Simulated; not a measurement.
A first try at a phonon calculation by linear response of TiAl, space group Pm-3m, using the DFT code, driven from Python.

Script `dfpt_tial.py`:
```python
"""Zone-centre and zone-boundary phonons of TiAl by linear response."""

from pathlib import Path

import dft
import numpy as np
from pymatgen.core import Lattice, Structure
from pymatgen.io.ase import AseAtomsAdaptor

pmg_structure = Structure(
    Lattice([(3.018, 0.0, 0.0), (0.0, 3.018, 0.0), (0.0, 0.0, 3.018)]),
    ["Ti", "Al"],
    [
        (0.5, 0.5, 0.5),
        (0.0, 0.0, 0.0),
    ],
)
system = dft.Crystal.from_ase(pmg_structure)

model = (
    system.calculation()
    .occupations("Methfessel-Paxton", width=0.1)
    .basis(510)
    .functional(dft.Functional.PBESOL)
    .kpoints(10, 10, 10)
    .phonons("dfpt")
)
outcome = model.run(runs_dir="runs")
ph = outcome.phonons

print("Gamma modes (1/cm):", " ".join(f"{w:.1f}" for w in ph.gamma_omega_inv_cm))
print("in meV:", " ".join(f"{w * 0.1239842:.2f}" for w in ph.gamma_omega_inv_cm))
```

```console
$ python dfpt_tial.py
Traceback (most recent call last):
  File "dfpt_tial.py", line 18, in <module>
    system = dft.Crystal.from_ase(pmg_structure)
  ...
dft.errors.InputError: Crystal.from_ase: atoms is an ASE Atoms, got a Structure
```
(Library frames cut from the traceback.)

Why does it end like this?

The fault: a pymatgen structure is passed where ASE atoms are read. Mended:

```diff
--- before
+++ after
@@ -17,3 +17,3 @@
 )
-system = dft.Crystal.from_ase(pmg_structure)
+system = dft.Crystal.from_ase(AseAtomsAdaptor.get_atoms(pmg_structure))
```

The mended script runs so:

```console
$ python dfpt_tial.py
Gamma modes (1/cm): 0.0 0.0 0.0 392.2 392.2 392.2
in meV: 0.00 0.00 0.00 48.63 48.63 48.63
```

Notes:
- The cell isn't relaxed first, so the values belong to this volume.
- For a metal this k-point mesh is coarse: on a finer one energies can move by several to tens of meV an atom and pressures by half a GPa or more, differences at one mesh by less.
- Of the deposited cell: it was measured well above room temperature.
- The structure is a deposited one; some such entries were measured under pressure or heat, so a shift against it needn't be the functional's error alone.
- The structure is taken as given; imaginary modes can come from an unrelaxed or unstable start. Phonons of metals also depend on mesh and smearing.
- It ran for 11 s on 1 thread of Arm Neoverse V2 (shared host), peak memory 0.6 GiB.

(Lines on the test bed's own set-up are left out of the output.)
